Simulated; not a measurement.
## Li2Cr2O7 — 17O NMR of the central transition

Cell: a Materials Project structure (computed, not necessarily an observed phase), taken as it stands.

```cif
data_Li2Cr2O7
_symmetry_space_group_name_H-M 'C2/c'
_symmetry_Int_Tables_number 15
_cell_length_a 14.0879
_cell_length_b 7.6120
_cell_length_c 5.9306
_cell_angle_alpha 90.000
_cell_angle_beta 102.275
_cell_angle_gamma 90.000
loop_
_atom_site_label
_atom_site_type_symbol
_atom_site_symmetry_multiplicity
_atom_site_Wyckoff_symbol
_atom_site_fract_x
_atom_site_fract_y
_atom_site_fract_z
Li Li 8 f 0.8265 0.9306 0.1071
Cr Cr 8 f 0.3857 0.8103 0.1223
O9 O 8 f 0.3945 0.3041 0.3941
O11 O 8 f 0.3512 0.6746 0.3070
O13 O 8 f 0.3078 0.9693 0.0520
O21 O 4 e 0.5000 0.9041 0.2500
```

One atom of each set is listed; the run and its k-mesh use a cell of 22 atoms with edges of 8.01, 8.01, 5.93 Å.

All values are calculated (DFT, r2SCAN, plane waves and PAW, scalar-relativistic, 500 eV cutoff, Γ-centred 4×4×4 k-points, Fermi–Dirac smearing 0.02 eV), not measured.

17O has I = 5/2 and Q = -25.58 mb (Pyykkö 2018); at 35.2 T its Larmor frequency is ν₀ = 203.3 MHz. Only the quadrupole interaction is simulated: positions count from each site's isotropic chemical shift, and J coupling is left out, as are shift anisotropy and dipolar coupling, which fast spinning averages.

Problem. Give C_Q, η, the quadrupolar product P_Q = |C_Q|(1 + η²/3)^½, the second-order isotropic shift and the breadth of the pattern (fast magic-angle spinning) for each O site.

Solution. 

```
site                                                      first shell  C_Q (MHz)     η  P_Q (MHz)  δ_QIS (ppm)  breadth (kHz)
  O9  1 Cr at 1.64 Å, 1 Li at 2.01 Å, angle 148°; also 1 Li at 2.67 Å       2.67  0.68       2.87        -1.20          0.560
 O11              1 Cr at 1.65 Å, 1 Li at 2.05 Å; also 1 Li at 2.19 Å       2.73  0.70       2.95        -1.26          0.589
 O13  1 Cr at 1.63 Å, 1 Li at 2.07 Å, angle 153°; also 1 Li at 3.06 Å       2.60  0.91       2.93        -1.25          0.566
 O21                                       2 Cr at 1.78 Å, angle 133°      -3.90  0.40       4.00        -2.33           1.09
```

δ_QIS = −(ν_Q²/30ν₀²)[I(I+1) − 3/4](1 + η²/3) × 10⁶ ppm with ν_Q = 3|C_Q|/[2I(2I−1)]; it falls as 1/B₀² in ppm, and the breadth as 1/B₀ in kHz.

At O21 V_zz runs parallel to the line that joins its two neighbours (within 1°).

At this cell the r2SCAN pressure is -7 GPa, so with r2SCAN the cell would shrink if it were relaxed. The entry's cell may itself be off. The largest force is 1.2 eV/Å, so the atoms aren't at the calculated equilibrium and relaxing them would move these values.

The run took 1.8 min of wall time (1.8 min of CPU time) and 1.6 GiB at its peak, on 1 thread of Intel Xeon Platinum 8488C (Sapphire Rapids) (x86_64; 48 cores open to the job, memory cap 2.5 GiB, no GPU), a shared host with a load of 0.4 a core.
